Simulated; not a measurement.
BaBrF:

```
Ba Br F
1.0
     4.50800    0.00000    0.00000
     0.00000    4.50800    0.00000
     0.00000    0.00000    7.44100
Ba Br F
2 2 2
Direct
  0.00000 0.50000 0.80890
  0.50000 0.00000 0.19110
  0.00000 0.50000 0.35030
  0.50000 0.00000 0.64970
  0.50000 0.50000 0.00000
  0.00000 0.00000 0.00000
```

Base run:

| Quantity | Value |
| --- | --- |
| Program | unnamed code |
| Functional | PBEsol |
| Potentials or basis | built-in PAW |
| Cutoff | 420 eV (not typed: the program's choice for these potentials) |
| k mesh | 6 × 6 × 4 |
| Occupations | fermi-dirac, width 0.05 eV |
| Spin | no spin polarisation |

Its results: band gap on the k mesh 4.72 eV, direct; pressure -1.3 GPa; largest force 0.065 eV/Å.

Question: The run is repeated on the same cell with these changes: functional from PBEsol to LDA. What comes out?

Answer: Band gap on the k mesh 4.63 eV, direct; pressure -3.4 GPa; largest force 0.203 eV/Å.

LDA binds more tightly than PBEsol, so the same cell stands under less pressure.

Caveats: spin-orbit coupling is left out, which moves the levels of the heavy elements; the PAW data sets come from PBE, with cores solved anew for the run's functional, which leaves a small shift of forces and pressure.

Wall time of the runs with 6 atoms in the input: PBEsol band structure, 15 s on 2 threads of Arm Neoverse V2; LDA band structure, 35 s on one thread of Intel Xeon at 2.3 GHz. This isn't a like-for-like benchmark. The hosts were shared, so the times are rough. The program was a development build.
